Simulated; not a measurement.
Write the native input for the program that does the following.

```yaml
Task: relaxation of cell and atoms
Functional: PBEsol
Potentials_or_basis: all-electron LAPW, scalar-relativistic
Basis_error_allowed: 0.001 eV/atom
k_mesh: 8 × 8 × 8
Occupations: fermi-dirac, width 0.05 eV
Spin: no spin polarisation
Target_pressure: 30 GPa
```

Crystal: BeTe.

```xyz
2
Lattice="0.0000 2.7700 2.7700 2.7700 0.0000 2.7700 2.7700 2.7700 0.0000" Properties=species:S:1:pos:R:3 pbc="T T T"
Te    4.1550    4.1550    4.1550
Be    0.0000    0.0000    0.0000
```

The input as run:

input.yaml

```yaml
crystal:
  lattice:
    - [0.0, 2.77, 2.77]
    - [2.77, 0.0, 2.77]
    - [2.77, 2.77, 0.0]
  atoms:
    - { symbol: Te, position: [0.75, 0.75, 0.75] }
    - { symbol: Be, position: [0.0, 0.0, 0.0] }
kpoints:
  mp_grid: { grid: [8, 8, 8] }
scf:
  occupations: { method: fermi_dirac, width: 0.05 }
hamiltonian:
  xc: pbesol
  pseudopotentials: { kind: all_electron, lapw: { basis_error: 0.001 } }
output:
  forces: true
  stress: true
relax:
  f_tol: 0.01
  max_steps: 60
  cell: { p_target: 30 }
```

Potentials or basis: all-electron LAPW, scalar-relativistic.

Run with:

```console
$ dft run input.yaml --threads 1 --pin off --max-ram 3072MiB --backend cpu --events-out ev --progress --plain --runs-dir out
```

It gave:

* Relaxed volume: 16.57 Å³/atom
* Relaxed cell: a = 3.605 Å, b = 3.605 Å, c = 3.605 Å, α = 60.00°, β = 60.00°, γ = 60.00°
* Space group after relaxing (to 0.05 Å): F-43m (No. 216)
* Energy change on relaxing (the enthalpy is what falls): +397.6 meV/atom
* Ionic steps: 6
* Pressure after relaxing: 30.0 GPa
* Band gap on the k mesh: 0.98 eV

Caveat: the volume moved by over 15 %; spin-orbit coupling is left out, which moves the levels of the heavy elements.

Run time: 62 s on 1 thread of Intel(R) Xeon(R) Processor @ 2.50GHz (Skylake/Cascade Lake), on a shared host, peak memory 0.29 GiB.
